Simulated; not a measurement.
BaGe$_{2}$: computed properties

Level of theory: DFT PBEsol, scalar-relativistic, plane waves, PAW.

Settings: cutoff 420 eV, Γ-centred mesh 10×10×10 on the computed 6-atom cell, Gaussian smearing of 0.10 eV; no spin polarisation.

The structure is relaxed at this level of theory with its symmetry kept. Whether it is the stable form of this composition wasn't checked.

```
CELL_PARAMETERS angstrom
-2.35899 2.35899 7.30508
2.35899 -2.35899 7.30508
2.35899 2.35899 -7.30508
ATOMIC_POSITIONS crystal
Ba 0.00000 0.00000 0.00000
Ba 0.75000 0.25000 0.50000
Ge 0.41618 0.41618 0.00000
Ge 0.16618 0.66618 0.50000
Ge 0.33382 0.83382 0.50000
Ge 0.58382 0.58382 0.00000
```

**Question.** Formation energy from the elements' standard states (uncorrected)?

**Answer.** -0.568 eV/atom.

**Question.** Density of states at the Fermi level?

**Answer.** 2.36 states/eV per cell.

**Question.** Löwdin character within 0.5 eV of the Fermi level?

**Answer.** Ge 4p 70 %, Ge 4s 11 %, unprojected 17 %.

**Question.** Bulk modulus?

**Answer.** 45 GPa.

**Question.** Its pressure derivative?

**Answer.** 4.2.

**Question.** Bader charges (e)?

**Answer.** Ba (2 in the cell) 1.13, Ge (4 in the cell) -0.56.

Spin-orbit coupling is left out, which matters for the bands of heavy elements.

Time and hardware: 8 of the runs behind this needed 0.92 s to 4.6 min of wall time each (median 3.3 min), on 1 to 4 threads of Arm Neoverse V1 or Arm Neoverse V2 (where recorded). Some hosts were shared with other jobs. The program was a development build.
